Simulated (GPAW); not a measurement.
Runs of GPAW 26.7.0 on CoO. The structure is tetragonal, space group I4/mmm (No. 139). Conventional cell: a = 3.016 Å, b = 3.016 Å, c = 4.215 Å, α = 90.00°, β = 90.00°, γ = 90.00°. Around Co (site symmetry 4/mmm) lie 6 O at 2.11 to 2.13 Å. Around O (site symmetry 4/mmm) lie 6 Co at 2.11 to 2.13 Å. 

```csv
task,level,potentials or basis,U,cell,cutoff (eV),smearing,maxiter,optimizer,fmax,max steps,target pressure,gap on the mesh (eV),pressure (GPa),moment (μB),relaxed volume (Å³/atom)
relaxation of cell and atoms,PBE,"GPAW PAW data sets (gpaw-data 1.2.1), pw",-,relaxed to 2 GPa,800,fermi-dirac 0.05 eV,150,BFGS,0.02 eV/Å,60,2 GPa,none,2.0,2.85,-
relaxation of cell and atoms,PBEsol+D3(BJ),"PAW data sets generated in the run's folder for this functional, pw",-,relaxed,800,fermi-dirac 0.05 eV,150,BFGS,0.02 eV/Å,60,-,none,0.2,2.73,8.94
relaxation of cell and atoms,PBE,"GPAW PAW data sets (gpaw-data 1.2.1), pw",-,relaxed,800,fermi-dirac 0.05 eV,150,BFGS,0.02 eV/Å,60,-,none,0.0,2.89,(a)
relaxation of cell and atoms,PBEsol,"PAW data sets generated in the run's folder for this functional, pw",-,relaxed,800,fermi-dirac 0.05 eV,150,BFGS,0.02 eV/Å,60,-,none,-0.2,(c),9.12
single point from a typed occupation,PBE+U,"GPAW PAW data sets (gpaw-data 1.2.1), pw",Co d U = 5 eV,as given,600,gaussian 0.05 eV,120,-,-,-,-,(b),6.7,3.00,-
```

Alike in all rows: spin collinear, ferromagnetic start; k mesh 9 × 9 × 9.

Estimate the missing entries.

(a) 9.60; (b) 1.76; (c) 2.76.

Caveats: a cell with one magnetic atom can't hold antiferromagnetic order, which such compounds often take; each step starts from the last one's moments, so a moment once lost doesn't come back (some runs); the real-space grid changes only in steps as the cell moves (some runs); semilocal functionals often make such compounds metallic where correlation or magnetic order opens a gap, which also shifts bond lengths (some runs); pairwise dispersion overbinds metals, which lowers pressure and volume (some runs); the cutoff is short for stress and forces, so pressures can be off by a GPa or more (some runs); the occupation matrix was held by a function in the script for the first cycles and then freed (some runs).

A k mesh can miss the band edges.

A gap of «none» marks a metal or a gap under the smearing width.

Run times: 5 timed runs behind this (inputs of 2 atoms) took 2.1 to 17 min of wall time each (median 4 min), on one thread of Arm Neoverse V1 or Intel Xeon 6975P-C (Granite Rapids). Of these: PBE cell relaxation (2 runs), 2.1 to 2.2 min each; PBEsol cell relaxation, 4 min; PBEsol+D3(BJ) cell relaxation, 6 min. This isn't a like-for-like benchmark. The hosts were shared, so the times are rough.
